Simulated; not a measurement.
**LuAl2Ge2 (P-3m1): a single-point run**

The task is a single-point run on LuAl2Ge2 (P-3m1). The structure is shown as the input types it.

Computed with an electronic-structure code (DFT r2SCAN, scalar-relativistic, plane waves, PAW, unless a step's input says otherwise).

## Step 1: The system as given

Symmetry: P-3m1, No. 164, trigonal system. The conventional cell has a = 4.224 Å, b = 4.224 Å, c = 6.465 Å, α = 90.00°, β = 90.00°, γ = 120.00°. Lu (site symmetry -3m) is surrounded by 6 Ge at 2.94 Å and 6 Al at 3.34 Å. Al (site symmetry 3m) has 4 Ge at 2.52 to 2.55 Å as nearest neighbours. Around Ge (site symmetry 3m) lie 4 Al at 2.52 to 2.55 Å.

Coordinates:

```
Lu Al Ge
1.0
     4.22352    0.00000    0.00000
    -2.11176    3.65767    0.00000
     0.00000    0.00000    6.46520
Lu Al Ge
1 2 2
Direct
  0.00000 0.00000 0.00000
  0.33333 0.66667 0.64756
  0.66667 0.33333 0.35244
  0.33333 0.66667 0.25292
  0.66667 0.33333 0.74708
```

## Step 2: The run

input.yaml reads:

```yaml
crystal:
  lattice:
    - [4.223515087799, 0.0, 0.0]
    - [-2.1117575439, 3.657671359301, 0.0]
    - [0.0, 0.0, 6.4652000088]
  atoms:
    - { symbol: Lu, position: [0.0, 0.0, 0.0] }
    - { symbol: Al, position: [0.3333333333333, 0.6666666666667, 0.6475630584] }
    - { symbol: Al, position: [0.6666666666667, 0.3333333333333, 0.3524369416] }
    - { symbol: Ge, position: [0.3333333333333, 0.6666666666667, 0.2529162793] }
    - { symbol: Ge, position: [0.6666666666667, 0.3333333333333, 0.7470837207] }
basis:
  ecutwfc: 500
  ecutrho_ratio: 4
kpoints:
  mp_grid: { grid: [8, 8, 6] }
hamiltonian:
  xc: r2scan
scf:
  occupations: { method: fermi_dirac, width: 5.0 }
  max_iter: 80
output:
  forces: true
  stress: true
```

Started as:

```console
$ dft run input.yaml --threads 4 --pin off --max-ram 8192MiB --backend cpu --events-out ev --progress --plain --runs-dir out
```

**Question.** How will this run end, and is anything wrong with its input?

The run converged and reported no error. It gives a pressure of 74 GPa, which is large; a structure far from rest gives such values too, whatever the setting.

The suspect setting: scf.occupations.method is fermi_dirac; scf.occupations.width is 5.0. The width is far wider than usual, so occupations near the Fermi level are blurred and the entropy term grows. A Fermi-Dirac width of 5 eV is an electron temperature of 58000 K.

To check: set scf.occupations.method to gaussian and scf.occupations.width to 0.05.

Of two timed runs behind this (inputs of 5 atoms), the shorter took 31 s of wall time and the longer 32 s, on 4 threads of Intel Xeon Platinum 8488C (Sapphire Rapids). For example: r2SCAN single point, 31 s. The hosts were shared with other jobs. The program was a development build.
